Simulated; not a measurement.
## EuIn2Au: Na on an Eu site

Level of theory: PBEsol, collinear spin, scalar-relativistic; plane waves to 420 eV (PAW set soft_2), k-mesh 3×3×3.

The relaxed host crystal (no gap at this level of theory):

```cif
data_structure
_symmetry_space_group_name_H-M 'P 1'
_symmetry_Int_Tables_number 1
_cell_length_a 5.9383
_cell_length_b 5.9383
_cell_length_c 7.4474
_cell_angle_alpha 90.000
_cell_angle_beta 90.000
_cell_angle_gamma 134.075
_cell_volume 188.67
loop_
_atom_site_label
_atom_site_type_symbol
_atom_site_fract_x
_atom_site_fract_y
_atom_site_fract_z
_atom_site_occupancy
Eu1 Eu 0.92126 0.07874 0.75000 1
Eu2 Eu 0.07874 0.92126 0.25000 1
In1 In 0.63408 0.36592 0.55025 1
In2 In 0.36592 0.63408 0.05025 1
In3 In 0.36592 0.63408 0.44975 1
In4 In 0.63408 0.36592 0.94975 1
Au1 Au 0.20816 0.79184 0.75000 1
Au2 Au 0.79184 0.20816 0.25000 1
```

Supercell of 24 atoms, rows of the matrix [[-1,-1,-1],[-1,-2,0],[-2,-1,0]] times the cell vectors; Na on an Eu site at (0.921, 0.079, 0.750) in fractions of the cell above. Atoms are relaxed at the host's cell, from a start shaken by 0.03 Å near the defect. The cell loses 1 of its 6 Eu, so this is a heavily doped crystal.

Distances from the Na atom (Å), by shell of the perfect crystal:

```
shell  perfect crystal  relaxed, charge 0
 1 Au             3.14               3.07
 4 In             3.28               3.24
 2 Au             3.29               3.34
 2 In             3.47               3.50
```

```
charge  moment of the cell (μB)  moment on Na (μB)  gap of the cell on the mesh (eV)
     0                    35.03               0.00                              0.00
```

Formation energy of the neutral defect: 1.23 eV, taking atoms from and to the elements' standard states (no corrections for gases), so it belongs to those chemical potentials alone.

Relaxed cell at charge 0:

```
EuIn2Au Na_Eu charge 0
1.0
    -4.6334    0.0000   -7.4474
    -6.9501   -5.4677    0.0000
    -6.9501    5.4677    0.0000
Na Eu In Au
1 5 12 6
Direct
  0.2499 0.1786 0.3227
  0.2490 0.8381 0.9966
  0.2509 0.5047 0.6632
  0.7513 0.1612 0.0059
  0.7499 0.8293 0.6720
  0.7485 0.4954 0.3402
  0.4484 0.8231 0.5468
  0.4496 0.4847 0.2163
  0.4471 0.1512 0.8855
  0.9539 0.3795 0.6469
  0.9521 0.0530 0.3204
  0.9472 0.7173 0.9847
  0.5526 0.5166 0.7840
  0.5478 0.1809 0.4483
  0.5459 0.8544 0.1218
  0.0515 0.9545 0.6782
  0.0527 0.6158 0.3501
  0.0502 0.2851 0.0166
  0.2499 0.4594 0.0419
  0.2494 0.1254 0.7093
  0.2504 0.7920 0.3760
  0.7545 0.8730 0.2921
  0.7499 0.5424 0.9589
  0.7453 0.2092 0.6283
```

Caveats: 4f shell without a U, which puts 4f levels too near the Fermi level; open f or d shells may hold a state above the lowest; small supercell, so energies and levels can be off by tenths of an eV; one random start near the defect, so other minima are possible.

Wall times, where recorded: PBEsol single point (24 atoms), 29 s; PBEsol cell relaxation (8 atoms), 53 s; PBEsol relaxation (24 atoms), 6 min. They ran on 8 threads of AMD EPYC 9R45 (Zen 5). Launch command: `dft run input.yaml --threads 8 --pin off --max-ram 14336MiB --backend cpu --events-out ev --progress --plain --runs-dir out`. This isn't a like-for-like benchmark. The machines were shared with other jobs. The program was a development build.
